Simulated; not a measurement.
TaRu:

```
Ta Ru
1.0
     1.65412   -2.34161    0.00000
     1.65412    2.34161    0.00000
     0.00000    0.00000    4.16242
Ta Ru
1 1
Direct
  0.50000 0.50000 0.50000
  0.00000 0.00000 0.00000
```

The cell comes from a database or a generator and needn't be the stable form of this composition.

```yaml
Program: an electronic-structure code
Task: relaxation of cell and atoms
Functional: BLYP
Dispersion: D3(BJ)
Potentials_or_basis: built-in PAW
Cutoff: "420 eV (not typed: the program's choice for these potentials)"
k_mesh: 10 × 10 × 7
Occupations: fermi-dirac, width 0.05 eV
Spin: no spin polarisation
```

At the start: volume 16.12 Å³/atom.

**Question.** How do energy, volume and symmetry change on relaxing?

**Answer.** It ends after 18 steps and the volume is 15.55 Å³/atom (-3.5 %); space group P4/mmm (No. 123, to 0.05 Å).

Step by step:
```
step  energy change (eV)  largest force (eV/Å)  volume (Å³)
   1              0.0000                0.0000        32.24
   2             -0.0280                0.0000        31.32
   3             -0.0292                0.0000        31.21
   4             -0.0346                0.0000        31.03
   5             -0.0448                0.0000        30.89
   6             -0.0687                0.0000        30.69
   7             -0.1371                0.0000        30.55
   8             -0.2310                0.0000        30.45
   9             -0.2810                0.0000        30.20
  10             -0.2936                0.0000        30.88
  11             -0.2946                0.0000        30.88
  12             -0.2947                0.0000        30.88
  13             -0.3463                0.0000        30.88
  14             -0.3645                0.0000        31.01
  15             -0.3646                0.0000        31.13
  16             -0.3666                0.0000        31.10
  17             -0.3666                0.0000        31.10
  18             -0.3667                0.0000        31.10
```

Final structure:
```cif
data_structure
_symmetry_space_group_name_H-M 'P 1'
_symmetry_Int_Tables_number 1
_cell_length_a 3.0114
_cell_length_b 3.0114
_cell_length_c 3.4299
_cell_angle_alpha 90.000
_cell_angle_beta 90.000
_cell_angle_gamma 89.993
_cell_volume 31.10
loop_
_atom_site_label
_atom_site_type_symbol
_atom_site_fract_x
_atom_site_fract_y
_atom_site_fract_z
_atom_site_occupancy
Ta1 Ta 0.50000 0.50000 0.50000 1
Ru1 Ru 0.00000 0.00000 0.00000 1
```

Caveat: the plane-wave basis is chosen anew once the cell has moved, so the energies of steps on either side of that aren't comparable; pairwise dispersion overbinds metals, which lowers pressure and volume; the PAW data sets come from PBE, with cores solved anew for the run's functional, which leaves a small shift of forces and pressure.

Time and hardware: the BLYP+D3(BJ) cell relaxation behind this (2 atoms in its input) needed 45 s of wall time on 2 threads of Arm Neoverse V1, with a peak memory of 0.37 GiB. Launch command: `dft run input.yaml --threads 2 --pin off --max-ram 5632MiB --backend cpu --events-out ev --progress --plain --runs-dir out`. The host was shared with other jobs. The program was a development build.
